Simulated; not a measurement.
The system is YbSe.

```
Yb Se
1.0
     0.00000    2.93350    2.93350
     2.93350    0.00000    2.93350
     2.93350    2.93350    0.00000
Yb Se
1 1
Direct
  0.00000 0.00000 0.00000
  0.50000 0.50000 0.50000
```

Base run:

```yaml
Program: an electronic-structure code
Functional: r2SCAN
Potentials_or_basis: built-in PAW
Cutoff: 500 eV
Density_cutoff: 2000 eV
k_mesh: 8 × 8 × 8
Occupations: fermi-dirac, width 0.05 eV
Spin: collinear spin, ferromagnetic start
Starting_moments: "[1.0, 0.0] μB"
```

Its results: band gap on the k mesh none (metal or under the smearing width); pressure -1.2 GPa; net moment 0.00 μB per cell.

Task: After a change of settings the same cell gave: band gap on the k mesh none (metal or under the smearing width); pressure -5.8 GPa; net moment 0.00 μB per cell. Which change was it?
A. functional from r2SCAN to LDA; cutoff from 500 eV to 420 eV; density cutoff from 2000 eV to 1680 eV
B. functional from r2SCAN to PBEsol; cutoff from 500 eV to 420 eV; density cutoff from 2000 eV to 1680 eV
C. functional from r2SCAN to PBEsol; cutoff from 500 eV to 420 eV; density cutoff from 2000 eV to 1680 eV; hubbard terms from none to Yb f U = 4 eV; hubbard projectors from none to ortho-atomic (the default)

Result: A.

Caveats: spin-orbit coupling is left out, which moves the levels of the heavy elements; without U or exact exchange the f levels are misplaced, which can close gaps and shift moments and volumes; the PAW data sets come from PBE, with cores solved anew for the run's functional, which leaves a small shift of forces and pressure; the magnetic or orbital state may not be the lowest (some runs).

Not every run made on this cell is shown here.

Run times: 10 timed runs behind this (inputs of 2 atoms) took 6 to 46 s of wall time each (median 28 s), on 2 threads of Arm Neoverse V2 or Intel Xeon Platinum 8375C (Ice Lake). Of these: LDA band structure, 9.8 s; r2SCAN band structure, 20 s. Launch command: `dft run input.yaml --threads 2 --pin off --max-ram 5632MiB --backend cpu --events-out ev --progress --plain --runs-dir out`. This isn't a like-for-like benchmark. The hosts were shared, so the times are rough. The program was a development build.
